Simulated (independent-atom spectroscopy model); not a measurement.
Simulated microprobe data: single-scattering Monte Carlo (8000 tracks, Dirac elastic cross sections, Joy-Luo stopping), k-ratios against notional pure-element standards, absorption on the way out, no fluorescence or Coster-Kronig feeding. H to Be give no line.

Question: At 25 keV and take-off angle 52.5° a compound of density 5.913 g/cm³ gives the k-ratios Cu Kα 0.210, Sn Lα 0.185, Te Lα 0.593. It holds only these elements. What is its simplest formula?

Answer: The composition follows by iterating the matrix correction: Cu₂SnTe₃, with mass fractions Cu 20.2 %, Sn 18.9 %, Te 60.9 %. The matrix corrections, mass fraction over k-ratio, are Cu 0.96, Sn 1.02, Te 1.03; the escaping fractions of the generated X-rays are Cu 0.91, Sn 0.80, Te 0.83.

Run: 1.2 s of CPU time on 1 thread of Intel(R) Xeon(R) Processor @ 2.60GHz (shared host), peak memory 0.87 GiB. The time includes the standards where they had not yet been cached.
